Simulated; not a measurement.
The system is TiNi.

```
Ni Ti
1.0
     2.98807    0.00000    0.00000
     0.00000    2.98807    0.00000
     0.00000    0.00000    2.98807
Ni Ti
1 1
Direct
  0.00000 0.00000 0.00000
  0.50000 0.50000 0.50000
```

The cell comes from a database or a generator and needn't be the stable form of this composition.

Base run:

- Program: an electronic-structure code
- Functional: PBEsol
- Potentials or basis: all-electron LAPW, scalar-relativistic
- Cutoff: 279 eV (chosen from the basis error)
- Basis error allowed: 0.001 eV/atom
- k mesh: 9 × 9 × 9
- Occupations: fermi-dirac, width 0.05 eV
- Spin: collinear spin, ferromagnetic start
- Starting moments: [1.0, 1.0] μB
- Hubbard terms: Ni d U = 2 eV, Ti d U = 2 eV

Its results: band gap on the k mesh none (metal or under the smearing width); pressure 0.4 GPa; net moment 0.79 μB per cell.

Problem. The run is repeated on the same cell with these changes: hubbard terms from Ni d U = 2 eV, Ti d U = 2 eV to none. What comes out?

Solution. Band gap on the k mesh none (metal or under the smearing width); pressure -3.1 GPa; net moment 0.00 μB per cell.

Caveats: the magnetic state may not be the lowest (some runs); U is the effective U less J, on atomic orbitals that reach past the spheres (some runs); the U is typed as a test and isn't derived for this compound (some runs); the starting moments weren't kept (some runs).

Cost: of two timed runs behind this (inputs of 2 atoms), the shorter took 19 s of wall time and the longer 24 s, on 2 threads of Intel Xeon Platinum 8175M (Skylake/Cascade Lake). Launch command: `dft run input.yaml --threads 2 --pin off --max-ram 6144MiB --backend cpu --events-out ev --progress --plain --runs-dir out`. The hosts were shared, so the times are rough. The program was a development build.
